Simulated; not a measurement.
TlBiTe2: levels along high-symmetry lines

```yaml
crystal:
  lattice:
    - [2.27645, 1.31431, 7.96378]
    - [-2.27645, 1.31431, 7.96378]
    - [0.00000, -2.62861, 7.96378]
  atoms:
    - { symbol: Tl, position: [0.50000, 0.50000, 0.50000] }
    - { symbol: Bi, position: [0.00000, 0.00000, 0.00000] }
    - { symbol: Te, position: [0.74066, 0.74066, 0.74066] }
    - { symbol: Te, position: [0.25934, 0.25934, 0.25934] }
```

Atom numbers follow the list: Tl1, Bi2, Te3, Te4.

Structure from Materials Project entry mp-27438 (possibly hypothetical), not relaxed further.

Spin–orbit coupling is left out, though it moves levels of the heavy atoms by tenths of an eV or more.

The calculation used DFT, PBEsol, all-electron LAPW, scalar-relativistic.

Numerical set-up: a Γ-centred 8×8×8 k mesh, Fermi–Dirac smearing of 0.03 eV, basis error target 0.5 meV/atom, no spin polarisation.

Points in fractions of the reciprocal vectors of this cell: Γ (0, 0, 0), T (0.5, 0.5, 0.5), H2 (0.815, 0.185, 0.5), H0 (0.5, -0.185, 0.185), L (0.5, 0, 0), S0 (0.342, -0.342, 0), S2 (0.658, 0, 0.342), F (0.5, 0, 0.5). The path joins them by straight lines in the order Γ–T–H2–H0–L–Γ–S0–S2–F; legs that retrace an earlier one aren't tabulated. Energies are in eV from the top of the valence band.

Q: Metal or insulator at this level of theory?

A: An insulator or semiconductor: gap 0.37 eV (so small a gap may close at points that the mesh and path miss).

Q: Tabulate bands 58 to 63, counted from the lowest band of the run, along the path.

A: 
```
k (1/Å)  point  band 58  band 59  band 60  band 61  band 62  band 63
   0.00      Γ    -0.85    -0.85    -0.03     0.37     1.22     1.22
   0.10           -0.87    -0.87    -0.16     0.55     1.26     1.26
   0.20           -0.90    -0.90    -0.34     0.87     1.36     1.36
   0.30           -0.94    -0.94    -0.48     1.18     1.47     1.47
   0.39      T    -0.95    -0.95    -0.53     1.32     1.52     1.52
   0.61           -1.10    -0.61    -0.12     1.18     1.33     1.68
   0.83           -1.65    -1.16    -0.99     1.93     2.29     2.50
   1.05           -2.01    -1.88    -1.28     2.53     2.96     3.01
   1.26     H2    -1.89    -1.21    -1.16     1.95     2.01     3.14
   1.33           -1.87    -1.40    -0.81     1.49     2.36     3.01
   1.40           -1.83    -1.52    -0.64     1.28     2.68     2.75
   1.47           -1.87    -1.40    -0.81     1.49     2.36     3.01
   1.54     H0    -1.89    -1.21    -1.16     1.95     2.01     3.14
   1.67           -2.09    -0.73    -0.66     1.36     1.57     3.42
   1.80           -2.27    -0.79    -0.50     1.36     1.58     3.60
   1.92           -2.40    -1.41    -0.93     2.04     2.08     3.55
   2.05      L    -2.11    -1.86    -1.37     2.40     2.68     3.21
   2.25           -1.70    -1.56    -1.29     2.12     2.45     2.56
   2.46           -1.27    -1.09    -0.56     1.44     1.98     2.14
   2.66           -1.07    -0.90    -0.58     1.15     1.53     2.04
   2.86      Γ    -0.85    -0.85    -0.03     0.37     1.22     1.22
   3.10           -1.31    -0.88    -0.47     1.04     1.94     2.18
   3.33           -0.92    -0.61    -0.30     1.30     1.41     1.70
   3.57           -1.11    -0.79    -0.47     1.39     1.45     1.75
   3.80     S0    -1.83    -1.52    -0.64     1.28     2.68     2.75
   3.87           -1.89    -1.33    -0.75     1.44     2.26     3.04
   3.94           -1.94    -1.03    -1.03     1.75     1.86     3.23
   4.00           -1.89    -1.33    -0.75     1.44     2.26     3.04
   4.07     S2    -1.83    -1.52    -0.64     1.28     2.68     2.75
   4.18           -1.99    -1.59    -0.70     1.11     2.91     3.14
   4.29           -1.77    -1.33    -0.71     0.96     2.15     2.42
   4.40           -1.25    -1.06    -0.54     0.80     1.37     1.81
   4.51      F    -1.01    -0.90    -0.34     0.60     1.09     1.53
```

Kohn–Sham gaps of semilocal functionals usually fall short of measured ones.

Run time: the run behind this (4 atoms in its input) took 3.4 min (wall time) on one thread (processor not recorded). The program was a development build.
